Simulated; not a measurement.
# WSBr4: field gradients at two levels of theory

Cell: an entry of the Crystallography Open Database (COD), its atoms then relaxed with PBE in this cell.

```cif
data_WSBr4
_symmetry_space_group_name_H-M 'P2_1/c'
_symmetry_Int_Tables_number 14
_cell_length_a 9.6420
_cell_length_b 6.0240
_cell_length_c 12.7760
_cell_angle_alpha 90.000
_cell_angle_beta 109.170
_cell_angle_gamma 90.000
loop_
_atom_site_label
_atom_site_type_symbol
_atom_site_symmetry_multiplicity
_atom_site_Wyckoff_symbol
_atom_site_fract_x
_atom_site_fract_y
_atom_site_fract_z
W W 4 e 0.7633 0.0593 0.9558
S S 4 e 0.6110 0.2821 0.9828
Br9 Br 4 e 0.6056 0.7857 0.8285
Br13 Br 4 e 0.9930 0.2446 0.0776
Br17 Br 4 e 0.8066 0.2351 0.7962
Br21 Br 4 e 0.7912 0.7891 0.1068
```

One atom of each set is listed.

First run. Computed with an electronic-structure code: DFT, PBE, plane waves and PAW, scalar-relativistic, 420 eV cutoff, Γ-centred 3×5×3 k-points, Fermi–Dirac smearing 0.02 eV.

```csv
site,V_zz (10²¹ V/m²),η
W,7.31,0.64
S,-7.02,0.33
Br9,28.8,0.13
Br13,26.6,0.47
Br17,27.5,0.33
Br21,27.6,0.28
```

Second run. The same atoms and settings, except that the functional is r2SCAN and the cutoff is 500 eV.

Problem. What does the second run give?

Solution. 

```
site   V_zz     η  change of V_zz
   W   8.40  0.64           +1.09
   S  -6.58  0.36           +0.44
 Br9   29.9  0.10           +1.04
Br13   27.8  0.45           +1.20
Br17   28.7  0.30           +1.22
Br21   28.8  0.25           +1.21
```

The largest change of V_zz is on Br17, from 27.5 to 28.7. In per cent, |V_zz| changes by +15 on W, -6 on S, +4 to +5 on Br (all sites that start above 0.5).

Without spin–orbit coupling the gradients at and beside W can be off by some per cent, at some sites by more.
For the second run: The largest force is 0.5 eV/Å, so the atoms aren't at the calculated equilibrium and relaxing them would move these values.

Run times: of two timed runs behind this (inputs of 24 atoms), the shorter needed 1.8 min of wall time and the longer 4.3 min, on one thread of Intel Xeon 6975P-C (Granite Rapids). Launch command: `dft run input.yaml --threads 1 --pin off --max-ram 3072MiB --backend cpu --events-out ev --progress --plain --runs-dir out`. The hosts were shared, so the times are rough. The program was a development build.
